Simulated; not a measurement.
# AgI, space group P4/nmm: the levels without and with spin-orbit coupling

With the Python package of the program (0.2.0).

Run as a notebook:

In [1]:
```python
from dataclasses import dataclass
import warnings

import dft as az
```

In [2]:
```python
@dataclass(frozen=True)
class Settings:
    functional: str = "pbesol"
    kspacing: float = 0.4
    smearing: str = "fixed"
    scf_tol: float = 1e-08


opts = Settings()
```

In [3]:
```python
warnings.simplefilter("ignore", az.DeckWarning)
```

In [4]:
```python
agi = (
    az.Lattice.from_parameters(4.58, 4.58, 6.0, alpha=90, beta=90, gamma=90)
    .space_group(129, hermann_mauguin="P4/nmm", origin_choice=1)
    .atom("Ag", (0.0, 0.0, 0.0))
    .atom("I", (0.5, 0.0, 0.3))
)
```

In [5]:
```python
[site.symbol for site in agi.resolved().sites]
```
Out [5]:
```text
['Ag', 'Ag', 'I', 'I']
```

In [6]:
```python
job = (
    agi.calculation()
    .functional(opts.functional)
    .kpoints(spacing=opts.kspacing)
    .occupations(opts.smearing)
    .scf(tolerance=opts.scf_tol)
    .band_table()
)
for label, variant in (("scalar-relativistic", job), ("spin-orbit", job.spin(soc=True))):
    summary = variant.run().report
    zero = summary["band_edges_ev"][0] if summary.get("band_edges_ev") else summary["fermi_energy_ev"]
    near = [round(e - zero, 3) for e in summary["eigenvalues_ev"][0] if abs(e - zero) < 3]
    print(label)
    print("  band edges (eV):", [round(e, 3) for e in summary.get("band_edges_ev") or []] or "none reported")
    print("  levels at k =", summary["kpoints_frac"][0], "within 3 eV of the zero:", near)
```
```text
scalar-relativistic
  band edges (eV): [7.68, 8.855]
  levels at k = [0.0, 0.0, 0.0] within 3 eV of the zero: [-2.889, -2.659, -2.649, -2.237, -1.889, -1.889, -0.772, -0.0, 0.0, 1.175]
spin-orbit
  band edges (eV): [7.959, 8.864]
  levels at k = [0.0, 0.0, 0.0] within 3 eV of the zero: [-2.891, -2.891, -2.841, -2.841, -2.495, -2.495, -2.371, -2.371, -1.957, -1.957, -1.24, -1.24, -0.352, -0.352, 0.0, 0.0, 0.904, 0.904]
```

The structure is a deposited one; some such entries were measured under pressure or heat, so a shift against it needn't be the functional's error alone. Gaps and levels are Kohn-Sham values on a finite set of k-points. With spin-orbit coupling each level holds one electron and, with inversion or at time-reversal points, comes in pairs; a window in energy can cut a split set. Timing: 23 s on 1 thread of Arm Neoverse V2, with other jobs on the host, peak memory 0.74 GiB.

(Lines on the test bed's own set-up are left out of the output.)
